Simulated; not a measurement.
# CuSe2: the cost of one run

Method: DFT PBE+U, PAW, plane waves, scalar-relativistic; U − J = 2.4 eV on Cu d.

### 1 The structure to begin with

It takes space group Pnnm (No. 58, orthorhombic). The conventional cell has a = 5.023 Å, b = 6.196 Å, c = 3.747 Å, α = 90.00°, β = 90.00°, γ = 90.00°. Cu (site symmetry 2/m) has 6 Se at 2.56 Å as nearest neighbours. Se (site symmetry m) has 1 Se at 2.33 Å and 3 Cu at 2.56 Å as nearest neighbours.

As a file:

```cif
data_structure
_symmetry_space_group_name_H-M 'Pnnm'
_symmetry_Int_Tables_number 58
_cell_length_a 5.0226
_cell_length_b 6.1957
_cell_length_c 3.7468
_cell_angle_alpha 90.000
_cell_angle_beta 90.000
_cell_angle_gamma 90.000
_cell_volume 116.59
loop_
_atom_site_label
_atom_site_type_symbol
_atom_site_symmetry_multiplicity
_atom_site_Wyckoff_symbol
_atom_site_fract_x
_atom_site_fract_y
_atom_site_fract_z
_atom_site_occupancy
Cu1 Cu 2 a 0.00000 0.00000 0.00000 1
Se1 Se 4 g 0.18350 0.38490 0.00000 1
```

Atoms are counted from 1 in the order of input.yaml (Se6 and so on).

First come: parallel moments, plain SCF; opposed moments +-, plain SCF; no spin polarisation; spin on, no moments given (the program may seed its own), plain SCF. What is tried next depends on their ends.

“Plain SCF” means no search for lower states. Ends within 0.2 meV/atom and 0.1 μB count as one state.

Site moments are integrals over atomic spheres and don't add up to the total.

### 2 Parallel moments, plain SCF

The input, input.yaml:

```yaml
crystal:
  lattice:
    - [5.0226, 0.0, 0.0]
    - [0.0, 6.1957, 0.0]
    - [0.0, 0.0, 3.7468]
  atoms:
    - { symbol: Cu, position: [0.0, 0.0, 0.0], spin: 1.0 }
    - { symbol: Cu, position: [0.5, 0.5, 0.5], spin: 1.0 }
    - { symbol: Se, position: [0.1835, 0.3849, 0.0] }
    - { symbol: Se, position: [0.8165, 0.6151, 0.0] }
    - { symbol: Se, position: [0.6835, 0.1151, 0.5] }
    - { symbol: Se, position: [0.3165, 0.8849, 0.5] }
magnetization:
  spin_polarized: true
hamiltonian:
  xc: pbe
  pseudopotentials: { kind: paw }
  hubbard: { sites: [{ species: Cu, l: d, u_eff: 2.4 }] }
basis:
  ecutwfc: 420
kpoints:
  mp_grid: { grid: [4, 4, 6] }
scf:
  occupations: { method: fermi_dirac, width: 0.1 }
  lower_state_search: "off"
output:
  forces: true
  stress: true
```

The run is started by

```
$ dft run input.yaml --threads 2 --pin off --max-ram 5120MiB --backend cpu --events-out ev --progress --plain --runs-dir out
```

What time and memory should one allow on 2 threads of Intel Xeon Platinum 8488C (Sapphire Rapids), shared host?

About 21 s, with a peak of 0.82 GiB.
